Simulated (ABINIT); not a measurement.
# CaF2 (P1) in ABINIT: convergence with nband

Aim: find how far nband must go before the results for CaF2 settle, at PBE. This setting moves, with any that are tied to it; all else stays.

Program: ABINIT 10.8.3 (patched build). These are calculated values, not measurements. Logs are shortened: lines on timing, memory, paths and dates and some standing lists are left out, and cuts for length are marked. The log counts tension as positive stress, the text compression.

## 1. The cell of the first run

The typed cell holds 3 atoms: a = 3.750 Å, b = 3.750 Å, c = 3.023 Å, α = 90.00°, β = 90.00°, γ = 90.00°.

The cell comes from a database or a generator and needn't be the stable form of this composition.

The cell isn't the ideal one: atoms moved at random, drawn with an rms of 0.05 Å.

## 2. With nband 13

Contents of run.abi:

```
pp_dirpath "./"
pseudos "Ca.upf, F.upf"

acell 3*1.0 Angstrom
rprim
     3.7495730000     0.0000000000     0.0000000000
     0.0000000000     3.7495730000     0.0000000000
     0.0000000000     0.0000000000     3.0228940000
ntypat 2
znucl 20 9
natom 3
typat 1 2 2
xred
    -0.0023300000     0.0067720000     0.5121790000
     0.4975010000    -0.0106470000     0.0099140000
     0.0119460000     0.5057260000     0.0002840000
chkprim 0
chksymtnons 0
tolsym 1.0e-6

ecut 42.0

kptopt 1
ngkpt 4 4 5
nshiftk 1
shiftk 0.0 0.0 0.0

ixc 11

nband 13
occopt 4
tsmear 0.00367493

nstep 100
tolvrs 1.0e-10

iomode 3
prtwf 0
prtden 0
prteig 0
prtebands 0
enunit 1
prtvol 2
```

Potentials or basis: PseudoDojo NC SR PBE v0.5 standard.

The run is started by

```bash
$ abinit run.abi > log 2>&1
```

Wall time 38 s (1 thread of AMD EPYC 9R45 (Zen 5), shared host); peak memory 0.1 GiB.

The run converged. Its results:

* Free energy: -2401.6367 eV
* Pressure: -0.4 GPa
* Largest force: 0.298 eV/Å
* Band gap on the k mesh: 5.17 eV, indirect (least direct gap 5.75 eV)
* Valence electrons inside the program's atomic spheres: Ca 7.57; F 7.05

## 3. With nband 14

Changes to run.abi since step 2:

```diff
@@ -29,3 +29,3 @@
 
-nband 13
+nband 14
 occopt 4
```

Potentials or basis: PseudoDojo NC SR PBE v0.5 standard.

The run is started by

```bash
$ abinit run.abi > log 2>&1
```

It took 43 s on 1 thread of AMD EPYC 9R45 (Zen 5), shared host; peak memory 0.1 GiB.

It converged, with:

```yaml
Free_energy: -2401.6367 eV
Pressure: -0.4 GPa
Largest_force: 0.298 eV/Å
Band_gap_on_the_k_mesh: 5.17 eV, indirect (least direct gap 5.75 eV)
Valence_electrons_inside_the_program's_atomic_spheres: Ca 7.57; F 7.05
```

## 4. With nband 15

Changes to run.abi since step 3:

```diff
@@ -29,3 +29,3 @@
 
-nband 14
+nband 15
 occopt 4
```

The run is started by

```bash
$ abinit run.abi > log 2>&1
```

Wall time 45 s (1 thread of AMD EPYC 9R45 (Zen 5), shared host); peak memory 0.11 GiB.

Results (log left out):

- Free energy: -2401.6367 eV
- Pressure: -0.4 GPa
- Largest force: 0.298 eV/Å
- Band gap on the k mesh: 5.17 eV, indirect (least direct gap 5.75 eV)
- Valence electrons inside the program's atomic spheres: Ca 7.57; F 7.05

## 5. With nband 16

Changes to run.abi since step 4:

```diff
@@ -29,3 +29,3 @@
 
-nband 15
+nband 16
 occopt 4
```

The run is started by

```bash
$ abinit run.abi > log 2>&1
```

Run time: 47 s. Hardware: 1 thread of AMD EPYC 9R45 (Zen 5), shared host; peak memory 0.11 GiB.

The run converged. Its results:

| Item | Value |
| --- | --- |
| Free energy | -2401.6367 eV |
| Pressure | -0.4 GPa |
| Largest force | 0.298 eV/Å |
| Band gap on the k mesh | 5.17 eV, indirect (least direct gap 5.75 eV) |
| Valence electrons inside the program's atomic spheres | Ca 7.57; F 7.05 |

## 6. With nband 17

Changes to run.abi since step 5:

```diff
@@ -29,3 +29,3 @@
 
-nband 16
+nband 17
 occopt 4
```

Potentials or basis: PseudoDojo NC SR PBE v0.5 standard.

The run is started by

```bash
$ abinit run.abi > log 2>&1
```

It took 48 s on 1 thread of AMD EPYC 9R45 (Zen 5), shared host; peak memory 0.11 GiB.

It converged, with:

| Quantity | Value |
| --- | --- |
| Free energy | -2401.6367 eV |
| Pressure | -0.4 GPa |
| Largest force | 0.298 eV/Å |
| Band gap on the k mesh | 5.17 eV, indirect (least direct gap 5.75 eV) |
| Valence electrons inside the program's atomic spheres | Ca 7.57; F 7.05 |

## 7. With nband 20

Changes to run.abi since step 6:

```diff
@@ -29,3 +29,3 @@
 
-nband 17
+nband 20
 occopt 4
```

The run is started by

```bash
$ abinit run.abi > log 2>&1
```

Run time: 56 s. Hardware: 1 thread of AMD EPYC 9R45 (Zen 5), shared host; peak memory 0.12 GiB.

The run converged. Its results:

```
Free energy                                           : -2401.6367 eV
Pressure                                              : -0.4 GPa
Largest force                                         : 0.298 eV/Å
Band gap on the k mesh                                : 5.17 eV, indirect (least direct gap 5.75 eV)
Valence electrons inside the program's atomic spheres : Ca 7.57; F 7.05
```

## 8. With nband 26

Changes to run.abi since step 7:

```diff
@@ -29,3 +29,3 @@
 
-nband 20
+nband 26
 occopt 4
```

Potentials or basis: PseudoDojo NC SR PBE v0.5 standard.

The run is started by

```bash
$ abinit run.abi > log 2>&1
```

run.abo:

```text
.Version 10.8.3 of ABINIT
 Symmetries : space group P1 (#  1); Bravais aP (primitive triclinic)
================================================================================
 Values of the parameters that define the memory need of the present run
     intxc =       0    ionmov =       0      iscf =       7    lmnmax =       6
     lnmax =       6     mgfft =      45  mpssoang =       3    mqgrid =    3001
     natom =       3  nloc_mem =       1    nspden =       1   nspinor =       1
    nsppol =       1      nsym =       1    n1xccc =    2501    ntypat =       2
    occopt =       4   xclevel =       2
       mpw =        3744          nfft =       72900          nkpt =          42
================================================================================
================================================================================

--------------------------------------------------------------------------------
------------- Echo of variables that govern the present computation ------------
--------------------------------------------------------------------------------
 -outvars: echo values of preprocessed input variables --------
            acell      1.8897261259E+00  1.8897261259E+00  1.8897261259E+00 Bohr
              amu      4.00780000E+01  1.89984032E+01
          chkprim           0
      chksymtnons           0
             ecut      4.20000000E+01 Hartree
           enunit           1
              ixc          11
         kptrlatt        4    0    0      0    4    0      0    0    5
          kptrlen      2.83426642E+01
            natom           3
            nband          26
            ngfft          45      45      36
             nkpt          42
            nstep         100
             nsym           1
           ntypat           2
           occopt           4
           prtden           0
        prtebands           0
           prteig           0
           prtvol           2
            prtwf           0
            rprim      3.7495730000E+00  0.0000000000E+00  0.0000000000E+00
                       0.0000000000E+00  3.7495730000E+00  0.0000000000E+00
                       0.0000000000E+00  0.0000000000E+00  3.0228940000E+00
          spgroup           1
           tolsym      1.00000000E-06
           tolvrs      1.00000000E-10
           tsmear      3.67493000E-03 Hartree
            typat      1  2  2
           xangst     -8.7365050900E-03  2.5392108356E-02  1.5482628260E+00
                       1.8654163171E+00 -3.9921703731E-02  2.9968971116E-02
                       4.4792399058E-02  1.8962565550E+00  8.5850189600E-04
            xcart     -1.6509601918E-02  4.7984130552E-02  2.9257927121E+00
                       3.5251259501E+00 -7.5441086531E-02  5.6633147684E-02
                       8.4645366742E-02  3.5834055534E+00  1.6223334620E-03
             xred     -2.3300000000E-03  6.7720000000E-03  5.1217900000E-01
                       4.9750100000E-01 -1.0647000000E-02  9.9140000000E-03
                       1.1946000000E-02  5.0572600000E-01  2.8400000000E-04
            znucl       20.00000    9.00000

[... 354 lines left out ...]
  10.68598   10.68979   17.11446   18.84047   18.87517   22.97464   23.13925   24.47563
  24.83159   27.32656
 kpt#   2, nband= 26, wtk=  0.02500, kpt=  0.2500  0.0000  0.0000 (reduced coord)
 -35.89784  -18.95897  -18.41713  -16.83292  -16.57351  -16.42931   -0.79194   -0.49370
   0.14336    0.46318    0.56579    0.76949    7.34866    8.99642    9.74271    9.93207
  10.71789   11.14944   15.28533   19.40566   19.71238   22.66966   23.63349   23.83570
  24.58406   25.77069
 kpt#   3, nband= 26, wtk=  0.01250, kpt=  0.5000  0.0000  0.0000 (reduced coord)
 -35.89068  -19.13113  -18.50246  -16.82623  -16.56336  -16.12155   -0.89794   -0.14785
   0.04090    0.09439    0.33822    0.40485    7.95587    9.49605    9.91641   10.74919
  10.99590   11.62390   13.39453   19.32466   20.69573   22.40564   23.23936   23.42895
  25.12610   25.78483
 kpt#   4, nband= 26, wtk=  0.02500, kpt=  0.0000  0.2500  0.0000 (reduced coord)
 -35.89782  -18.96271  -18.41384  -16.83273  -16.57606  -16.42616   -0.79159   -0.49416
[... 178 lines left out ...]
 kpt#  40, nband= 26, wtk=  0.02500, kpt=  0.2500 -0.2500  0.4000 (reduced coord)
 -35.79261  -19.07082  -18.29192  -16.88981  -16.72074  -16.57453   -1.20359   -0.86374
  -0.61306   -0.19815    0.07113    1.31417    9.29439   10.17530   10.35985   10.62789
  11.03092   13.61438   16.33285   17.47089   17.52633   19.20264   22.11395   23.60210
  24.61828   25.33525
 kpt#  41, nband= 26, wtk=  0.02500, kpt=  0.5000 -0.2500  0.4000 (reduced coord)
 -35.78781  -18.74585  -18.51247  -17.00583  -16.74960  -16.66506   -1.04258   -0.67642
  -0.46663   -0.41670    0.34379    1.30296    8.82660    9.73585   10.22232   10.84800
  11.06495   14.09932   15.48687   18.34962   18.65217   19.50319   19.61136   23.29295
  24.33901   26.03628
 kpt#  42, nband= 26, wtk=  0.02500, kpt= -0.2500 -0.2500  0.4000 (reduced coord)
 -35.79261  -19.06854  -18.29607  -16.88818  -16.72104  -16.57384   -1.20151   -0.86773
  -0.60968   -0.22877    0.10975    1.30324    9.29443   10.16926   10.37160   10.62220
  11.03245   13.60875   16.33550   17.44293   17.57346   19.20723   22.08817   23.51477
  24.73794   25.35726
 Total charge density [el/Bohr^3]
)     Maximum=    1.4771E+00  at reduced coord.    0.4667    0.9333    0.0000
)Next maximum=    1.4770E+00  at reduced coord.    0.4889    0.9333    0.9722
)     Minimum=    7.5259E-04  at reduced coord.    0.5111    0.4889    0.5000
)Next minimum=    7.5927E-04  at reduced coord.    0.5111    0.4889    0.5278
   Integrated=    2.4000E+01

--- !EnergyTerms
iteration_state     : {dtset: 1, }
comment             : Components of total free energy in Hartree
kinetic             :  4.56902560877052E+01
hartree             :  2.34346217363353E+01
xc                  : -1.85151046366557E+01
Ewald energy        : -5.85205880960686E+01
psp_core            :  1.84828685520793E+00
local_psp           : -8.03083006941498E+01
non_local_psp       : -1.88769157283957E+00
internal            : -8.82585203204652E+01
'-kT*entropy'       :  1.45037494968850E-15
total_energy        : -8.82585203204652E+01
total_energy_eV     : -2.40163668593894E+03
band_energy         : -9.11662856764468E+00
...

 Cartesian components of stress tensor (hartree/bohr^3)
  sigma(1 1)=  1.28862219E-05  sigma(3 2)= -9.47764266E-07
  sigma(2 2)=  1.17240862E-05  sigma(3 1)= -8.75491068E-07
  sigma(3 3)=  1.86924917E-05  sigma(2 1)= -4.05184305E-06

-Cartesian components of stress tensor (GPa)         [Pressure= -4.2467E-01 GPa]
- sigma(1 1)=  3.79125738E-01  sigma(3 2)= -2.78841874E-02
- sigma(2 2)=  3.44934524E-01  sigma(3 1)= -2.57578365E-02
- sigma(3 3)=  5.49952091E-01  sigma(2 1)= -1.19209338E-01

== END DATASET(S) ==============================================================
================================================================================

 -outvars: echo values of variables after computation  --------
            acell      1.8897261259E+00  1.8897261259E+00  1.8897261259E+00 Bohr
           etotal     -8.8258520320E+01
            fcart      7.6181512171E-04 -1.0772469890E-03 -1.1142127141E-03
                       3.3272435212E-03  4.7010749591E-03  6.5754988251E-04
                      -4.0890586429E-03 -3.6238279701E-03  4.5666283158E-04
            rprim      3.7495730000E+00  0.0000000000E+00  0.0000000000E+00
                       0.0000000000E+00  3.7495730000E+00  0.0000000000E+00
                       0.0000000000E+00  0.0000000000E+00  3.0228940000E+00
           strten      1.2886221923E-05  1.1724086171E-05  1.8692491653E-05
                      -9.4776426595E-07 -8.7549106763E-07 -4.0518430548E-06
           xangst     -8.7365050900E-03  2.5392108356E-02  1.5482628260E+00
                       1.8654163171E+00 -3.9921703731E-02  2.9968971116E-02
                       4.4792399058E-02  1.8962565550E+00  8.5850189600E-04
             xred     -2.3300000000E-03  6.7720000000E-03  5.1217900000E-01
                       4.9750100000E-01 -1.0647000000E-02  9.9140000000E-03
                       1.1946000000E-02  5.0572600000E-01  2.8400000000E-04
 Calculation completed.
```

Run time: 81 s. Hardware: 1 thread of AMD EPYC 9R45 (Zen 5), shared host; peak memory 0.13 GiB.

Results:

| Property | Result |
| --- | --- |
| Free energy | -2401.6367 eV |
| Pressure | -0.4 GPa |
| Largest force | 0.298 eV/Å |
| Band gap on the k mesh | 5.17 eV, indirect (least direct gap 5.75 eV) |
| Valence electrons inside the program's atomic spheres | Ca 7.57; F 7.05 |

## 9. The series at a glance

```
nband  energy less the tightest run (meV/atom)  SCF cycles  CPU time (s)  peak memory (GiB)
   13                                     0.00          13            38                0.1
   14                                     0.00          14            43                0.1
   15                                     0.00          13            45               0.11
   16                                     0.00          13            47               0.11
   17                                     0.00          12            48               0.11
   20                                     0.00          12            56               0.12
   26                                     0.00          13            81               0.13
```

Against the tightest run, the energy stays within 1 meV/atom from 13 on. The tightest run that finished is the yardstick and may itself not be fully converged.

Caveats: an odd mesh through Γ misses points on the zone boundary, where band edges often lie.
